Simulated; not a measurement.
# EuCoO3 (Pm-3m): single point with PBE

Aim: the single point of EuCoO3 with PBE.

Everything below comes from runs of the program. Logs are shortened: lines on timing, memory, paths and dates and some standing lists are left out, and cuts for length are marked.

### 1 Starting point

It takes space group Pm-3m (No. 221, cubic). Conventional cell: a = 3.770 Å, b = 3.770 Å, c = 3.770 Å, α = 90.00°, β = 90.00°, γ = 90.00°. Around Eu (site symmetry m-3m) lie 12 O at 2.67 Å. Co (site symmetry m-3m) has 6 O at 1.89 Å as nearest neighbours. O (site symmetry 4/mmm) is surrounded by 2 Co at 1.89 Å.

The cell comes from a database or a generator and needn't be the stable form of this composition.

### 2 Single point, PBE, collinear spin, ferromagnetic start

File input.yaml:

```yaml
crystal:
  lattice:
    - [3.770115, 0.0, 0.0]
    - [0.0, 3.770115, 0.0]
    - [0.0, 0.0, 3.770115]
  atoms:
    - { symbol: Eu, position: [0.5, 0.5, 0.5], spin: 8.5 }
    - { symbol: Co, position: [0.0, 0.0, 0.0], spin: 3.5 }
    - { symbol: O, position: [0.0, 0.0, 0.5] }
    - { symbol: O, position: [0.0, 0.5, 0.0] }
    - { symbol: O, position: [0.5, 0.0, 0.0] }
hamiltonian:
  xc: pbe
  pseudopotentials: { kind: paw }
magnetization:
  spin_polarized: true
kpoints:
  mp_grid: { grid: [7, 7, 7] }
scf:
  occupations: { method: fermi_dirac, width: 0.05 }
output:
  forces: true
  stress: true
  eigenvalues: true
```

Potentials or basis: built-in PAW.

On the command line:

```bash
$ dft run input.yaml --threads 2 --pin off --max-ram 5120MiB --backend cpu --events-out ev --progress --plain --runs-dir out
```

Standard output:

```text
Warning: where an SCF of this run starts from atoms to list the orders of its open shells, Eu (site 0, from 0) starts with 6.32 μB on its 4f shell and 0.68 μB on its 5d shell, in the place of the 8.50 μB that the deck gives it: its open shells can hold no more by Hund's first rule. To start from spheres of the given moment, type scf.initial_density.shell_occupations: []
Warning: where an SCF of this run starts from atoms to list the orders of its open shells, Co (site 1, from 0) starts with 3.00 μB on its 3d shell, in the place of the 3.50 μB that the deck gives it: its open shells can hold no more by Hund's first rule. To start from spheres of the given moment, type scf.initial_density.shell_occupations: []
Warning: RAYON_NUM_THREADS=2 ignored (pool sized by the plan → 2); use --threads N
Engine: dft, aarch64-unknown-linux-gnu
Pseudopotentials: kind: paw
Pseudopotential: Eu, paw, valence charge 17, recommended cutoff 420 eV (normal), Eu.paw
Pseudopotential: Co, paw, valence charge 17, recommended cutoff 420 eV (normal), Co.paw
Pseudopotential: O, paw, valence charge 6, recommended cutoff 420 eV (normal), O.paw
Functional definition: PBE
  parameter kappa = 0.804
  parameter beta = 0.06672455060314922
  exchange = pbe_x(kappa = kappa, mu = beta*pi^2/3)
  correlation = pbe_c(beta = beta)
Crystal: 5 atoms, lattice volume = 53.588 Å³
Basis set: ecut = 420 eV, 1021 PW (Γ), exchange–correlation on 54×54×54 points (8 copies of the dense FFT grid, shifted against one another)
Bands: 39, of which v1, the nominal top of the filled ones, is band 26 counted from 1 (25 counted from 0)
Symmetry: 48 space group operations
Space group: Pm-3m (ITA 221), of the structure as read, at distance tolerance 3.8e-5 Å
Magnetic group: BNS 221.92 (UNI 1594), of the structure as read, at distance tolerance 3.8e-5 Å
k-points: 20 of 343
Non-local potential: Eu, projectors of the file, l = 0: 3, l = 1: 2, l = 2: 2, l = 3: 3
Non-local potential: Co, projectors of the file, l = 0: 3, l = 1: 2, l = 2: 3, l = 3: 1
Non-local potential: O, projectors of the file, l = 0: 2, l = 1: 2, l = 2: 1
PAW form: soft (Blöchl's): semilocal exchange-correlation on the pseudo side does not see the compensation charge
PAW one-centre angular grid: Eu, 590 points (default); XC on 64 Gauss nodes
PAW one-centre angular grid: Co, 590 points (default); XC on 64 Gauss nodes
PAW one-centre angular grid: O, 110 points (default); XC on 64 Gauss nodes
Initial density: superposition of atomic densities (chi_scale 0.1, normalization cell, long waves kept (reshape's long-wave potential 0.04 eV rms))
Starting moments: Σ|m| = 12 μB on 2 of 5 sites
Initial wavefunctions: pseudopotential atomic-orbital guess
Functional: x = pbe(κ = 0.804, μ = 0.2195149727645171), c = pbe(β = 0.06672455060314922)
SCF iter   1: F=—  HF=-15597.503702 eV  |F-HF|=—  |Δ(HF+E_count)|=         —  Δρ=1.76e-1 (↑6.18e-2 ↓1.76e-1)  dr2=2.06e1  dr2_m=3.81e0  M=7.451 μB ∫|m|=7.497 μB  β_m=0.30  ethr=3.10e-3  ⟨swp⟩=6.1  Hψ=5826  notcnv=0
Mixer restart at iter 1: flushing history
preconditioner: auto → Kerker (q_TF=auto, 2.715 Å⁻¹)  [metal: Δε(μ)=0.011 eV  Ē_g=13.021 eV  σ=0.050 eV  W_gap=0.06  n_scr=18 (ndim 8)  ℏωp=32.9 eV  f_vac=0.000  D(μ)=13.14/eV (n_scr^D=250)]
spin=Collinear: Kerker preconditioning applied to the charge; magnetization (m = ρ↑ − ρ↓) channel mixes plain (no charge-response kernel on spin).
SCF iter   2: F=—  HF=-15597.801135 eV  |F-HF|=—  |Δ(HF+E_count)|=   2.97e-1  Δρ=8.27e-2 (↑4.60e-2 ↓8.27e-2)  dr2=6.65e0  dr2_m=1.30e0  M=7.771 μB ∫|m|=7.797 μB  β_m=0.43  ethr=3.10e-3  ⟨swp⟩=3.0  Hψ=3576  notcnv=0  defer=145
SCF iter   3: F=—  HF=-15597.132677 eV  |F-HF|=—  |Δ(HF+E_count)|=   6.68e-1  Δρ=7.09e-2 (↑4.42e-2 ↓7.09e-2)  dr2=2.56e0  dr2_m=1.39e0  M=7.249 μB ∫|m|=7.360 μB  β_m=0.46  ethr=3.10e-3  ⟨swp⟩=2.8  Hψ=2792  notcnv=0  defer=145
SCF iter   4: F=—  HF=-15596.536612 eV  |F-HF|=—  |Δ(HF+E_count)|=   5.96e-1  Δρ=1.90e-2 (↑1.90e-2 ↓1.35e-2)  dr2=3.69e-1  dr2_m=1.32e-2  M=7.371 μB ∫|m|=7.462 μB  β_m=0.58  ethr=3.10e-3  ⟨swp⟩=3.0  Hψ=2732  notcnv=0  defer=147
SCF iter   5: F=—  HF=-15596.582426 eV  |F-HF|=—  |Δ(HF+E_count)|=   4.58e-2  Δρ=2.55e-2 (↑1.59e-2 ↓2.55e-2)  dr2=2.80e-1  dr2_m=1.07e-1  M=7.576 μB ∫|m|=7.662 μB  β_m=0.79  ethr=7.10e-4  ⟨swp⟩=2.6  Hψ=2495  notcnv=0  defer=131
SCF iter   6: F=—  HF=-15596.823321 eV  |F-HF|=—  |Δ(HF+E_count)|=   2.41e-1  Δρ=1.34e-2 (↑6.00e-3 ↓1.34e-2)  dr2=8.78e-2  dr2_m=1.75e-2  M=7.760 μB ∫|m|=7.841 μB  β_m=0.80  ethr=5.38e-4  ⟨swp⟩=3.0  Hψ=2996  notcnv=0  defer=131
SCF iter   7: F=—  HF=-15596.862088 eV  |F-HF|=—  |Δ(HF+E_count)|=   3.88e-2  Δρ=6.19e-3 (↑6.19e-3 ↓2.54e-3)  dr2=2.55e-2  dr2_m=3.39e-3  M=7.853 μB ∫|m|=7.937 μB  β_m=0.90  ethr=1.69e-4  ⟨swp⟩=2.8  Hψ=3371  notcnv=0  defer=122
SCF iter   8: F=—  HF=-15596.877261 eV  |F-HF|=—  |Δ(HF+E_count)|=   1.52e-2  Δρ=1.47e-3 (↑1.47e-3 ↓7.38e-4)  dr2=2.54e-3  dr2_m=1.77e-4  M=7.903 μB ∫|m|=7.983 μB  β_m=0.94  ethr=4.90e-5  ⟨swp⟩=2.4  Hψ=2915  notcnv=0  defer=122
SCF iter   9: F=—  HF=-15596.878444 eV  |F-HF|=—  |Δ(HF+E_count)|=   1.18e-3  Δρ=1.05e-3 (↑1.05e-3 ↓4.66e-4)  dr2=9.95e-4  dr2_m=5.74e-5  M=7.923 μB ∫|m|=8.001 μB  β_m=0.97  ethr=4.89e-6  ⟨swp⟩=2.0  Hψ=2829  notcnv=0  defer=122
SCF iter  10: F=—  HF=-15596.878384 eV  |F-HF|=—  |Δ(HF+E_count)|=   5.99e-5  Δρ=5.55e-4 (↑4.53e-4 ↓5.55e-4)  dr2=3.18e-4  dr2_m=1.38e-5  M=7.913 μB ∫|m|=7.990 μB  β_m=0.87  ethr=1.91e-6  ⟨swp⟩=2.1  Hψ=2322  notcnv=0  defer=122
SCF iter  11: F=—  HF=-15596.878400 eV  |F-HF|=—  |Δ(HF+E_count)|=   1.55e-5  Δρ=1.81e-4 (↑1.81e-4 ↓1.70e-4)  dr2=4.09e-5  dr2_m=6.42e-7  M=7.913 μB ∫|m|=7.990 μB  β_m=0.91  ethr=6.12e-7  ⟨swp⟩=2.0  Hψ=1879  notcnv=0  defer=122
SCF iter  12: F=—  HF=-15596.877850 eV  |F-HF|=—  |Δ(HF+E_count)|=   5.49e-4  Δρ=8.04e-5 (↑8.04e-5 ↓6.13e-5)  dr2=6.83e-6  dr2_m=4.30e-7  M=7.913 μB ∫|m|=7.990 μB  β_m=0.96  ethr=7.86e-8  ⟨swp⟩=2.1  Hψ=2207  notcnv=0  defer=122
SCF iter  13: F=—  HF=-15598.448534 eV  |F-HF|=—  |Δ(HF+E_count)|=         —  Δρ=1.77e-1 (↑1.77e-1 ↓1.75e-1)  dr2=3.18e-3  dr2_m=1.52e1  M=5.040 μB ∫|m|=7.783 μB  β_m=1.00  ethr=1.31e-8  ⟨swp⟩=2.0  Hψ=2602  notcnv=0  defer=122
Mixer restart at iter 13: flushing history
SCF iter  14: F=—  HF=-15597.013230 eV  |F-HF|=—  |Δ(HF+E_count)|=    1.44e0  Δρ=2.56e-2 (↑1.73e-2 ↓2.56e-2)  dr2=2.62e-2  dr2_m=2.23e-1  M=4.784 μB ∫|m|=8.101 μB  β_m=0.96  ethr=9.62e-5  ⟨swp⟩=3.0  Hψ=3076  notcnv=0  defer=122
SCF iter  15: F=—  HF=-15597.010192 eV  |F-HF|=—  |Δ(HF+E_count)|=         —  Δρ=1.29e-2 (↑1.29e-2 ↓2.62e-3)  dr2=5.84e-2  dr2_m=1.62e-2  M=4.758 μB ∫|m|=8.191 μB  β_m=0.96  ethr=5.03e-5  ⟨swp⟩=2.8  Hψ=3421  notcnv=0  defer=99
Mixer restart at iter 15: flushing history
SCF iter  16: F=—  HF=-15597.036577 eV  |F-HF|=—  |Δ(HF+E_count)|=   2.64e-2  Δρ=1.13e-2 (↑1.07e-2 ↓1.13e-2)  dr2=1.28e-1  dr2_m=8.25e-4  M=4.740 μB ∫|m|=8.187 μB  β_m=0.68  ethr=5.03e-5  ⟨swp⟩=3.0  Hψ=3060  notcnv=0  defer=99
SCF iter  17: F=—  HF=-15597.001980 eV  |F-HF|=—  |Δ(HF+E_count)|=   3.46e-2  Δρ=2.30e-3 (↑2.30e-3 ↓1.26e-3)  dr2=7.25e-4  dr2_m=1.50e-3  M=4.746 μB ∫|m|=8.209 μB  β_m=0.86  ethr=5.03e-5  ⟨swp⟩=2.8  Hψ=3365  notcnv=0  defer=99
SCF iter  18: F=—  HF=-15597.002520 eV  |F-HF|=—  |Δ(HF+E_count)|=   5.40e-4  Δρ=8.66e-4 (↑8.66e-4 ↓1.61e-4)  dr2=2.70e-4  dr2_m=9.73e-5  M=4.740 μB ∫|m|=8.216 μB  β_m=0.66  ethr=1.39e-6  ⟨swp⟩=2.0  Hψ=2674  notcnv=0  defer=99
SCF iter  19: F=—  HF=-15597.002157 eV  |F-HF|=—  |Δ(HF+E_count)|=   3.63e-4  Δρ=1.49e-4 (↑1.49e-4 ↓1.35e-4)  dr2=5.31e-5  dr2_m=3.20e-6  M=4.739 μB ∫|m|=8.222 μB  β_m=0.83  ethr=5.20e-7  ⟨swp⟩=2.0  Hψ=2654  notcnv=0  defer=99
SCF iter  20: F=—  HF=-15597.002155 eV  |F-HF|=—  |Δ(HF+E_count)|=   2.35e-6  Δρ=2.50e-4 (↑2.50e-4 ↓4.70e-5)  dr2=2.31e-5  dr2_m=7.40e-6  M=4.739 μB ∫|m|=8.222 μB  β_m=0.92  ethr=1.02e-7  ⟨swp⟩=2.0  Hψ=2349  notcnv=0  defer=99
SCF iter  21: F=—  HF=-15597.002156 eV  |F-HF|=—  |Δ(HF+E_count)|=   1.64e-6  Δρ=5.34e-5 (↑5.34e-5 ↓2.45e-5)  dr2=1.47e-6  dr2_m=2.11e-7  M=4.740 μB ∫|m|=8.221 μB  β_m=0.96  ethr=4.44e-8  ⟨swp⟩=2.0  Hψ=1987  notcnv=0  defer=99
SCF iter  22: F=—  HF=-15597.002157 eV  |F-HF|=—  |Δ(HF+E_count)|=   8.20e-7  Δρ=2.60e-5 (↑2.60e-5 ↓9.90e-6)  dr2=2.32e-7  dr2_m=1.10e-7  M=4.740 μB ∫|m|=8.220 μB  β_m=0.98  ethr=2.83e-9  ⟨swp⟩=2.0  Hψ=2616  notcnv=0  defer=99
SCF iter  23: F=—  HF=-15597.002157 eV  |F-HF|=—  |Δ(HF+E_count)|=   3.37e-7  Δρ=2.69e-5 (↑2.69e-5 ↓3.38e-6)  dr2=3.58e-7  dr2_m=7.28e-8  M=4.740 μB ∫|m|=8.220 μB  β_m=0.99  ethr=4.47e-10  ⟨swp⟩=2.0  Hψ=2221  notcnv=0  defer=99
SCF iter  24: F=—  HF=-15597.002157 eV  |F-HF|=—  |Δ(HF+E_count)|=   6.87e-8  Δρ=1.20e-5 (↑1.20e-5 ↓4.16e-6)  dr2=1.02e-7  dr2_m=8.76e-9  M=4.740 μB ∫|m|=8.220 μB  β_m=0.99  ethr=4.47e-10  ⟨swp⟩=2.0  Hψ=2344  notcnv=0  defer=99
SCF iter  25: F=—  HF=-15597.002157 eV  |F-HF|=—  |Δ(HF+E_count)|=  2.40e-10  Δρ=1.89e-6 (↑1.12e-6 ↓1.89e-6)  dr2=1.82e-9  dr2_m=2.45e-10  M=4.740 μB ∫|m|=8.220 μB  β_m=0.85  ethr=1.97e-10  ⟨swp⟩=2.2  Hψ=2284  notcnv=0  defer=99
SCF iter  26: F=-15597.002157 eV  HF=-15597.002157 eV  |F-HF|=5.05e-9  |Δ(HF+E_count)|=   1.23e-9  Δρ=2.88e-6 (↑2.88e-6 ↓2.11e-7)  dr2=5.12e-9  dr2_m=9.83e-10  M=4.740 μB ∫|m|=8.220 μB  ethr=3.50e-12  ⟨swp⟩=8.8  Hψ=6069  notcnv=0
SCF 1 converged in 26 iterations: F = -15597.002157 eV  dr2 = 5.12e-9
Initial density: read from a saved state, or passed on in memory by an earlier SCF of this step, an earlier step, the calling program or the single point that the run made first
Starting moments: Σ|m| = 12 μB on 2 of 5 sites; this step starts from the density that it was given
Initial wavefunctions: those read from a saved state, or passed on in memory by an earlier step or the calling program
iter 1 solved again at ethr=9.85e-12 eV; its pass at ethr=1.92e-6 eV (dr2=5.12e-9 eV) is discarded
SCF iter   1: F=—  HF=-15597.002157 eV  |F-HF|=—  |Δ(HF+E_count)|=         —  Δρ=2.88e-6 (↑2.88e-6 ↓2.12e-7)  dr2=5.12e-9  dr2_m=9.85e-10  M=4.740 μB ∫|m|=8.220 μB  ethr=9.85e-12  ⟨swp⟩=1.0  Hψ=7113  notcnv=0
preconditioner: auto → Kerker (q_TF=auto, 2.715 Å⁻¹)  [metal: Δε(μ)=0.018 eV  Ē_g=12.779 eV  σ=0.050 eV  W_gap=0.09  n_scr=18 (ndim 8)  ℏωp=32.9 eV  f_vac=0.000  D(μ)=7.74/eV (n_scr^D=122)]
spin=Collinear: Kerker preconditioning applied to the charge; magnetization (m = ρ↑ − ρ↓) channel mixes plain (no charge-response kernel on spin).
SCF iter   2: F=—  HF=-15597.661316 eV  |F-HF|=—  |Δ(HF+E_count)|=   6.59e-1  Δρ=1.02e-1 (↑1.02e-1 ↓2.73e-2)  dr2=7.95e0  dr2_m=9.22e-1  M=4.682 μB ∫|m|=9.320 μB  ethr=1.92e-6  ⟨swp⟩=2.0  Hψ=7658  notcnv=0
SCF iter   3: F=—  HF=-15597.006217 eV  |F-HF|=—  |Δ(HF+E_count)|=   6.55e-1  Δρ=2.36e-2 (↑2.36e-2 ↓4.88e-3)  dr2=3.67e-1  dr2_m=5.41e-2  M=4.491 μB ∫|m|=8.720 μB  ethr=1.92e-6  ⟨swp⟩=1.2  Hψ=5001  notcnv=0
SCF iter   4: F=—  HF=-15597.002562 eV  |F-HF|=—  |Δ(HF+E_count)|=   3.65e-3  Δρ=6.37e-3 (↑6.37e-3 ↓4.35e-4)  dr2=2.41e-2  dr2_m=4.53e-3  M=4.732 μB ∫|m|=8.159 μB  ethr=1.92e-6  ⟨swp⟩=1.3  Hψ=3625  notcnv=0
an SCF towards Hund's moment on open shells that bore less, with the run's symmetry operations kept, reached no lower state that the run goes on to. This is no proof of a minimum
SCF converged after 26 iterations
Magnetization: 4.7399 μB (28.3699 up, 23.6301 down)
Absolute magnetization: 8.2227 μB (∫|ρ↑−ρ↓|, with the PAW one-centre terms)
Spin contamination: 1.6474 ħ² per cell (⟨S²⟩ above its minimum at these occupations)
Per-site moments (μB) at R_I (Å): [(6.330999805547598, 1.0996729764706623), (-1.2872722679706168, 0.77758621875), (-0.10869151807194324, 0.77758621875), (-0.10869151807194283, 0.77758621875), (-0.10869151807194316, 0.77758621875)]
Free energy (F): -15597.002157 eV
Harris-Foulkes:  -15597.002157 eV  (|F-HF|=5.05e-9)
Internal energy: -15596.940008 eV  (E = F + TS)
E sigma→0 (E₀):  -15596.971083 eV
Entropy (-TS):   -0.062149 eV (-12.430 meV/atom)
Fermi energy:    14.176961 eV
--- Per-component energies (eV) ---
  E_band       = -194.587416
  E_kinetic    = 1334.538870
  E_local      = -5754.007710  (includes V_loc(G=0)·N_el)
  E_nonlocal   = 1049.243562
  E_hartree    = 2331.931520
  E_xc         = -562.864057
  E_vxc        = -697.442405  (∫ρ·V_xc dr)
  E_paw        = -8360.345869  (= ΣΔE_a)
  E_vpaw       = -790.787750  (= ΣTr[D̂ρ^β])
  E_aug_tail   = 0.007112  (compensation charges beyond the density's cutoff)
  E_ewald      = -5635.443436
  E_smearing   = -0.062149  (= −TS)
  E_closure    = 0.000000  (closes the sum)
  Σ components = -15597.002157   (vs F -15597.002157, Δ=0.00e0)
--- Forces (eV/Å), atoms counted from 1 ---
  atom   1  Eu     0.00000000    -0.00000000     0.00000000
  atom   2  Co    -0.00000000     0.00000000     0.00000000
  atom   3  O      0.00000000    -0.00000000     0.00000000
  atom   4  O      0.00000000    -0.00000000     0.00000000
  atom   5  O      0.00000000    -0.00000000     0.00000000
  max |Σ_I F_I| component: 8.05e-29 eV/Å
--- Stress (GPa, compression-positive) ---
        2.154567       0.000000       0.000000
        0.000000       2.154567       0.000000
        0.000000       0.000000       2.154567
  P = ⅓ Tr σ = 2.1546 GPa (21.546 kbar)
--- Band table (eV; the first three rows and the last of 40) ---
  k-point 0 ↑: bands = ["-80.9799", "-44.2682", "-44.2682", "-44.2682", "-26.7392", "-5.2706", "-5.2435", "-5.2435", "-5.2435", "-3.4566", "-3.4566", "8.9367", "8.9367", "8.9367", "11.5099", "11.5099", "11.5099", "12.5400", "12.5400", "12.5400", "12.5984", "12.5984", "12.5984", "13.6361", "13.8400", "13.8400", "13.8400", "14.0400", "14.0400", "14.2116", "14.2116", "14.2116", "16.9941", "16.9941", "19.3635", "19.6866", "19.6866", "19.6866", "25.0040"]
  k-point 1 ↑: bands = ["-80.9799", "-44.2685", "-44.2682", "-44.2682", "-26.7355", "-5.8179", "-5.2331", "-5.2331", "-4.7160", "-3.4456", "-3.3797", "8.6971", "8.9346", "8.9346", "11.1270", "11.1270", "11.3077", "11.8941", "12.2880", "12.2880", "12.5404", "13.1311", "13.1311", "13.6505", "13.7817", "13.8265", "13.8265", "13.9760", "14.1556", "14.2117", "14.2117", "14.6949", "17.3839", "17.4967", "19.6850", "19.9095", "20.0429", "20.0429", "25.3239"]
  k-point 2 ↑: bands = ["-80.9799", "-44.2692", "-44.2681", "-44.2681", "-26.7270", "-6.2894", "-5.2095", "-5.2095", "-4.2346", "-3.4206", "-3.2629", "8.2332", "8.9290", "8.9290", "10.5512", "10.5512", "10.8950", "10.9196", "12.1196", "12.1196", "12.5413", "13.5713", "13.5713", "13.6834", "13.6863", "13.7910", "13.7910", "13.8482", "14.1333", "14.3281", "14.3281", "15.5378", "18.3485", "18.5008", "19.6815", "20.8505", "20.8505", "21.2769", "26.0981"]
  k-point 19 ↓: bands = ["-82.6417", "-45.8884", "-45.8884", "-45.8884", "-23.8044", "-4.3424", "-4.0462", "-4.0462", "-3.3391", "-3.3391", "-3.1013", "6.5359", "7.8071", "7.8071", "8.5324", "8.6609", "8.6609", "12.5932", "12.5932", "12.6949", "13.3374", "13.3696", "13.3696", "16.7924", "16.7924", "18.3215", "18.3215", "18.3305", "18.4007", "18.4007", "18.4412", "18.4488", "19.9120", "19.9822", "19.9822", "22.3808", "22.3808", "24.2610", "28.3009"]
```

Wall time 14 s (2 threads of Arm Neoverse V2, shared host); peak memory 0.54 GiB.

What came out:

| Quantity | Value |
| --- | --- |
| Free energy | -15597.0022 eV |
| Pressure | 2.2 GPa |
| Band gap on the k mesh | none (metal or under the smearing width) |
| Net moment | 4.74 μB per cell |
| Absolute moment | 8.22 μB per cell |
| Site moments | Eu +6.33; Co -1.29; O -0.11 μB |

Levels at points of the mesh, in eV from the Fermi level:
Spin up:
| k point | band 25 | band 26 | band 27 | band 28 | band 29 | band 30 | band 31 | band 32 | band 33 | band 34 |
| --- | --- | --- | --- | --- | --- | --- | --- | --- | --- | --- |
| (0.00, 0.00, 0.00) | -0.34 | -0.34 | -0.34 | -0.14 | -0.14 | 0.03 | 0.03 | 0.03 | 2.82 | 2.82 |
Spin down:
```tsv
k point	band 21	band 22	band 23	band 24	band 25	band 26	band 27	band 28
(0.00, 0.00, 0.00)	-1.71	-1.71	-1.68	-1.68	-1.68	3.50	3.50	4.22
```

Caveat: the pressure holds a Pulay correction of +0.8 GPa for the finite cutoff; spin-orbit coupling is left out, which moves the levels of the heavy elements; without U or exact exchange the f levels are misplaced, which can close gaps and shift moments and volumes; the starting moments weren't kept. The state reached can hang on the start; a lower one may exist.
